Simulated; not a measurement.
**AlAs: zone-centre modes at 5 GPa**

Method: DFT PBE, scalar-relativistic, plane waves, PAW. Settings: 420 eV plane-wave cutoff, Γ-centred 12×12×4 mesh, fixed occupations. No spin polarisation. Phonons by linear response, acoustic sum rule imposed.

The cell, relaxed at 5 GPa:
```xyz
4
Lattice="3.9544 0.0000 0.0000 -1.9772 3.4246 0.0000 0.0000 0.0000 6.5046" Properties=species:S:1:pos:R:3 pbc="T T T"
Al    0.0000    2.2831    0.0059
Al    1.9772    1.1415    3.2581
As    0.0000    2.2831    2.4399
As    1.9772    1.1415    5.6922
```

Other phases may be more stable at this pressure. The run warned that the force constants aren't converged on this k mesh, so the frequencies and all that is formed from them are rough.

Problem. Is this structure stable against zone-centre distortions?

Solution. Yes, at Γ: no optical mode is imaginary. Strains and other wave vectors aren't tested by this run.

Problem. List the optical modes at Γ without the LO field (i marks imaginary ones).

Solution.
```csv
frequency (meV),degeneracy,IR intensity of the level ((D/Å)²/amu)
7.8,2,0.00
26.9,1,0.00
44.9,2,0.00
45.6,1,11.56
46.0,2,19.62
46.7,1,0.00
```

This wurtzite form isn't the usual stable structure of the compound at low pressure.

Cost: 1 run of about 6.7 core-minutes, on Arm Neoverse V1 (shared hosts).